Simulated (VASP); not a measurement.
# HfB (Fm-3m) in VASP: notebook

The runs below take HfB through single point, with PBE.

Everything below comes from runs of VASP 6.6.1. Logs are shortened: lines on timing, memory, paths and dates and some standing lists are left out, and cuts for length are marked.

### 1 The structure

It takes space group Fm-3m (No. 225, cubic). Conventional cell: a = 4.620 Å, b = 4.620 Å, c = 4.620 Å, α = 90.00°, β = 90.00°, γ = 90.00°. Around Hf (site symmetry m-3m) lie 6 B at 2.31 Å. Around B (site symmetry m-3m) lie 6 Hf at 2.31 Å.

### 2 Single point, PBE

File INCAR:

```
SYSTEM = HfB
  PREC = Accurate
  ENCUT = 280
  EDIFF = 1E-7
  ISMEAR = 0
  SIGMA = 0.2
  LREAL = .FALSE.
  LASPH = .TRUE.
  NELM = 100
  ALGO = Normal
  ISIF = 2
  LWAVE = .FALSE.
  LCHARG = .FALSE.
  GGA = PE
  ADDGRID = .FALSE.
```

File KPOINTS:

```
Automatic mesh
0
G
  11 11 11
  0 0 0
```

File POSCAR:

```
HfB
1.0
    0.0000000000      2.3100000000      2.3100000000
    2.3100000000      0.0000000000      2.3100000000
    2.3100000000      2.3100000000      0.0000000000
Hf B
1 1
Direct
    0.5000000000      0.5000000000      0.5000000000
    0.0000000000      0.0000000000      0.0000000000
```

Potentials or basis: VASP PAW PBE potentials, release 64 (Hf_pv, B_s).

Started as:

```sh
$ cat potpaw_PBE.64/Hf_pv/POTCAR potpaw_PBE.64/B_s/POTCAR > POTCAR
$ mpirun -np 1 vasp_std > vasp.out
```

OUTCAR:

```text
SYSTEM = HfB
   PREC = Accurate
   ENCUT = 280
   EDIFF = 1E-7
   ISMEAR = 0
   LREAL = .FALSE.
   LASPH = .TRUE.
   NELM = 100
   ISIF = 2
   GGA = PE

 Found     56 irreducible k-points:

 Following reciprocal coordinates:
            Coordinates               Weight
  0.000000  0.000000  0.000000      1.000000
  0.090909  0.000000  0.000000      8.000000
  0.181818  0.000000  0.000000      8.000000
  0.272727  0.000000  0.000000      8.000000
  0.363636  0.000000  0.000000      8.000000
  0.454545  0.000000  0.000000      8.000000
   k-points           NKPTS =     56   k-points in BZ     NKDIM =     56   number of bands    NBANDS=     10
   number of dos      NEDOS =    301   number of ions     NIONS =      2
   total plane-waves  NPLWV =   5832
   dimension x,y,z NGX =    18 NGY =   18 NGZ =   18
   dimension x,y,z NGXF=    36 NGYF=   36 NGZF=   36
   ions per type =               1   1
   NGX,Y,Z   is equivalent  to a cutoff of   9.16,  9.16,  9.16 a.u.
   NGXF,Y,Z  is equivalent  to a cutoff of  18.32, 18.32, 18.32 a.u.
 SYSTEM =  HfB
   PREC   = accura    normal or accurate (medium, high low for compatibility)
   ISTART =      0    job   : 0-new  1-cont  2-samecut
   ICHARG =      2    charge: 1-file 2-atom 10-const
   ISPIN  =      1    spin polarized calculation?
   LNONCOLLINEAR =      F non collinear calculations
   LSORBIT =      F    spin-orbit coupling
   LASPH  =      T    aspherical Exc in radial PAW
   ENCUT  =  280.0 eV  20.58 Ry    4.54 a.u.   4.46  4.46  4.46*2*pi/ulx,y,z
   NELM   =    100;   NELMIN=  2; NELMDL= -5     # of ELM steps
   EDIFF  = 0.1E-06   stopping-criterion for ELM
   LREAL  =      F    real-space projection
   EDIFFG = 0.1E-05   stopping-criterion for IOM
   NSW    =      0    number of steps for IOM
   IBRION =     -1    ionic relax: 0-MD 1-quasi-New 2-CG
   NFREE  =      0    steps in history (QN), initial steepest desc. (CG)
   ISIF   =      2    stress and relaxation
   ISYM   =      2    0-nonsym 1-usesym 2-fastsym
   POTIM  = 0.5000    time-step for ionic-motion
   TEBEG  =    0.0;   TEEND  =   0.0 temperature during run
   PSTRESS=    0.0 pullay stress
   NELECT =      13.0000    total number of electrons
   NUPDOWN=      -1.0000    fix difference up-down
   EMIN   =  10.00;   EMAX   =-10.00  energy-range for DOS
   EFERMI =   0.00;   METHOD = LEGACY
   ISMEAR =     0;   SIGMA  =   0.20  broadening in eV -4-tet -1-fermi 0-gaus
   EFERMI_NEDOS =   21; number of points for ismear=-14 and -15
   IALGO  =     38    algorithm
   IMIX   =      4    mixing-type and parameters
     AMIX     =   0.40;   BMIX     =  1.00
     AMIX_MAG =   1.60;   BMIX_MAG =  1.00
  volume/ion in A,a.u.               =      12.33        83.18
  Fermi-wavevector in a.u.,A,eV,Ry     =   1.322617  2.499383 23.800871  1.749315
  Thomas-Fermi vector in A             =   2.452285
   LORBIT       =      0    0 simple, 1 ext, 2 COOP (PROOUT), +10 PAW based schemes
   GGA     = PE    functional components
   LHFCALC =     F    Hartree Fock is set to
   AEXX    =    0.0000 exact exchange contribution
   IVDW    =     0    specifies the selected vdW correction
   LEPSILON=     F    determine dielectric tensor
   LRPA    =     F    only Hartree local field effects (RPA)
 non-spin polarized calculation
 Gauss-broadening in eV      SIGMA  =   0.20
  energy-cutoff  :      280.00
  volume of cell :       24.65
 maximum number of plane-waves:       272
 NGX is ok and might be reduce to    18
   NGX =  9   NGY =  9   NGZ =  9

 number of electron      12.9999995 magnetization

 Free energy of the ion-electron system (eV)
  ---------------------------------------------------
  ext. energy  EPLUGINS =         0.00000000
  ---------------------------------------------------
  free energy    TOTEN  =       -17.13805888 eV

  energy without entropy =      -17.11550652  energy(sigma->0) =      -17.12678270

 E-fermi :   5.7740     XC(G=0): -12.2690

 val. band max:        5.7696548531   @ k =   0.2727   0.1818   0.0000
 cond. band min:       5.7799119411   @ k =   0.1818   0.0000   0.0000
 fundamental gap:      0.0102570880
 Fermi energy:         5.7740331774

 k-point     1 :       0.0000    0.0000    0.0000
  band No.  band energies     occupation
      1     -22.5605      2.00000
      2     -22.5604      2.00000
      3     -22.5604      2.00000
      4      -3.8453      2.00000
      5       7.9356      0.00000
      6       7.9356      0.00000
      7       7.9356      0.00000
      8       9.7003      0.00000
      9       9.7003      0.00000
     10       9.7003      0.00000

 k-point     2 :       0.0909    0.0000    0.0000
  band No.  band energies     occupation
      1     -22.6229      2.00000
      2     -22.5671      2.00000
      3     -22.5671      2.00000
      4      -3.6059      2.00000
      5       7.1512      0.00000
      6       7.6614      0.00000
      7       7.6614      0.00000
      8       8.6748      0.00000
      9       8.6748      0.00000
     10      10.0993      0.00000

 k-point     3 :       0.1818    0.0000    0.0000
  band No.  band energies     occupation
      1     -22.7860      2.00000
      2     -22.5838      2.00000
      3     -22.5838      2.00000
      4      -2.9288      2.00000
      5       5.7799      0.96684
      6       6.5014      0.00000
      7       6.5014      0.00000
      8       9.0869      0.00000
      9       9.0869      0.00000
     10      10.5698      0.00000

 k-point     4 :       0.2727    0.0000    0.0000
  band No.  band energies     occupation
      1     -22.9912      2.00000
      2     -22.6056      2.00000
      3     -22.6056      2.00000
      4      -1.9246      2.00000
      5       4.3960      2.00000
      6       5.4721      1.96724
      7       5.4721      1.96724
      8      10.0359      0.00000
      9      10.0359      0.00000
     10      11.0228      0.00000

 k-point     5 :       0.3636    0.0000    0.0000
  band No.  band energies     occupation
      1     -23.1728      2.00000
      2     -22.6251      2.00000
      3     -22.6251      2.00000
      4      -0.7473      2.00000
      5       3.1132      2.00000
      6       4.7651      2.00000
      7       4.7651      2.00000
      8      11.1939      0.00000
      9      11.1939      0.00000
     10      11.7321      0.00000

 k-point     6 :       0.4545    0.0000    0.0000
  band No.  band energies     occupation
      1     -23.2784      2.00000
      2     -22.6376      2.00000
      3     -22.6376      2.00000
      4       0.4036      2.00000
      5       1.9726      2.00000
      6       4.4054      2.00000
      7       4.4054      2.00000
      8      12.1272      0.00000
      9      12.1272      0.00000
     10      12.8595      0.00000

 [... further k-points ...]

------------------------ aborting loop because EDIFF is reached ----------------------------------------

  FORCE on cell =-STRESS in cart. coord.  units (eV):
  Direction    XX          YY          ZZ          XY          YZ          ZX
  --------------------------------------------------------------------------------------
  -------------------------------------------------------------------------------------
  Total        4.5835783      4.5835783      4.5835783     -0.0000000      0.0000000     -0.0000000
  in kB      297.8854548    297.8854548    297.8854548     -0.0000000      0.0000000     -0.0000000
  external PRESSURE =     297.8854548 kB  Pullay stress =       0.0000000 kB

 VOLUME and BASIS-vectors are now :
 -----------------------------------------------------------------------------
  energy-cutoff  :      280.00
  volume of cell :       24.65
      direct lattice vectors                 reciprocal lattice vectors
     0.000000000  2.310000000  2.310000000    -0.216450216  0.216450216  0.216450216
     2.310000000  0.000000000  2.310000000     0.216450216 -0.216450216  0.216450216
     2.310000000  2.310000000  0.000000000     0.216450216  0.216450216 -0.216450216

 POSITION                                       TOTAL-FORCE (eV/Angst)
 -----------------------------------------------------------------------------------
      2.31000      2.31000      2.31000        -0.000000      0.000000     -0.000000
      0.00000      0.00000      0.00000         0.000000     -0.000000      0.000000
 -----------------------------------------------------------------------------------
    total drift:                               -0.000000     -0.000000     -0.000000

  FREE ENERGIE OF THE ION-ELECTRON SYSTEM (eV)
  ---------------------------------------------------
  free  energy   TOTEN  =       -17.1380588840 eV

  energy  without entropy=      -17.1155065228  energy(sigma->0) =      -17.12678270
```

OSZICAR:

```text
N       E                     dE             d eps       ncg     rms          rms(c)
DAV:   1     0.111452496692E+02    0.11145E+02   -0.51622E+03  1152   0.756E+02
DAV:   2    -0.177155174931E+02   -0.28861E+02   -0.26600E+02  1532   0.225E+02
DAV:   3    -0.188058454685E+02   -0.10903E+01   -0.10459E+01  1704   0.315E+01
DAV:   4    -0.188191982210E+02   -0.13353E-01   -0.12979E-01  1514   0.223E+00
DAV:   5    -0.188196042369E+02   -0.40602E-03   -0.40360E-03  1712   0.311E-01    0.664E+01
DAV:   6    -0.172097767532E+02    0.16098E+01   -0.54082E+00  1830   0.203E+01    0.426E+01
DAV:   7    -0.171660422267E+02    0.43735E-01   -0.89477E-01  1884   0.760E+00    0.903E+00
DAV:   8    -0.171379901931E+02    0.28052E-01   -0.13124E-01  1846   0.305E+00    0.541E-01
DAV:   9    -0.171380566361E+02   -0.66443E-04   -0.16066E-03  1340   0.369E-01    0.163E-01
DAV:  10    -0.171380591052E+02   -0.24691E-05   -0.65595E-05  1772   0.116E-01    0.181E-02
DAV:  11    -0.171380589776E+02    0.12768E-06   -0.95972E-07  1626   0.978E-03    0.110E-02
DAV:  12    -0.171380588353E+02    0.14221E-06   -0.46896E-07  1446   0.752E-03    0.105E-03
DAV:  13    -0.171380588840E+02   -0.48677E-07   -0.13907E-08   826   0.123E-03
   1 F= -.17138059E+02 E0= -.17126783E+02  d E =-.225524E-01
```

stdout:

```text
POSCAR found type information on POSCAR HfB
 POSCAR found :  2 types and       2 ions
 scaLAPACK will be used
 LDA part: xc-table for (Slater+PW92), standard interpolation
 POSCAR, INCAR and KPOINTS ok, starting setup
 FFT: planning ... GRIDC
 FFT: planning ... GRID_SOFT
 FFT: planning ... GRID
 WAVECAR not read
 entering main loop
```

It took 3.5 s on 1 thread of Intel Xeon 6975P-C (Granite Rapids), shared host; peak memory 0.12 GiB.

The run converged, but some of its settings lie outside the range that counts as converged, so its numbers aren't taken as properties of the crystal.

What came out:

```
Free energy            : -17.1381 eV
Band gap on the k mesh : none (metal or under the smearing width)
```

Caveat: the cutoff is under 1.25 times the usual one of these potentials, so pressure, stress and relaxed cells hold a basis-set (Pulay) error; the pressure on the cell as given is tens of GPa.

### 3 Single point, PBE

INCAR is that of step 2.

KPOINTS is that of step 2.

File POSCAR:

```
HfB
1.0
    0.0000000000      2.3100000000      2.3100000000
    2.3100000000      0.0000000000      2.3100000000
    2.3100000000      2.3100000000      0.0000000000
Hf B
1 1
Direct
    0.5151560000      0.4972490000      0.5170180000
   -0.0078840000     -0.0130770000      0.0248910000
```

Potentials or basis: VASP PAW PBE potentials, release 64 (Hf_pv, B_s).

Started as:

```sh
$ cat potpaw_PBE.64/Hf_pv/POTCAR potpaw_PBE.64/B_s/POTCAR > POTCAR
$ mpirun -np 1 vasp_std > vasp.out
```

It took 28 s on 1 thread of Intel Xeon 6975P-C (Granite Rapids), shared host; peak memory 0.19 GiB.

These settings aren't checked as converged: the numbers below hold their error.

Results:

```yaml
Free_energy: -17.0968 eV
Largest_force: 0.979 eV/Å
Band_gap_on_the_k_mesh: none (metal or under the smearing width)
```

Caveat: the cutoff is under 1.25 times the usual one of these potentials, so pressure, stress and relaxed cells hold a basis-set (Pulay) error.
